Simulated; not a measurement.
**KYS2: the gap against volume**

KYS2, R-3m, a = 4.041 Å, c = 21.954 Å. The structure is a COD entry; whether it is the stable form wasn't checked. The program: r2SCAN, PAW, 500 eV, Γ-centred 9×9×9 mesh on 4 atoms, Gaussian smearing 0.02 eV; no spin polarisation. Shape and atoms are relaxed at each volume; x = ln(V/V0) with V0 = 25.874 Å³/atom. The gap is read at the mesh points alone.

```
      x gap y (eV)
-0.0619       2.644
-0.0305           ?
 0.0000       2.771
 0.0296       2.827
 0.0583       2.874
```

Problem. Fit a straight line to the other rows, give the volume deformation potential of the gap and its pressure coefficient, and predict the missing gap. B0 = 46.8 GPa.

Solution. Means x = 0.006500, y = 2.7790; Σ(Δx)² = 0.007938, ΣΔxΔy = 0.01532; the slope is their ratio. y = 2.7665 + 1.9295 x. The slope is the deformation potential a = dE_g/d ln V = 1.93 eV, and dE_g/dP = −a/B0 = -41.2 meV/GPa. At x = -0.0305 the fit asked for gives 2.708 eV. The run gave 2.713 eV, so the fit is 0.005 eV too low, within twice the rms miss on the fitted rows (0.004 eV).

An odd mesh misses points on the zone edge, so a gap read on it can be too wide. Semilocal functionals give gaps under the measured ones; changes of the gap mostly carry over better.

Wall-clock times with 4 atoms in the input, where recorded: r2SCAN fixed-volume relaxation (4 runs), 1.7 to 2 min each; r2SCAN cell relaxation, 2.2 min. They ran on one thread (processor not recorded). Each time covers all that its run computed. The program was a development build.
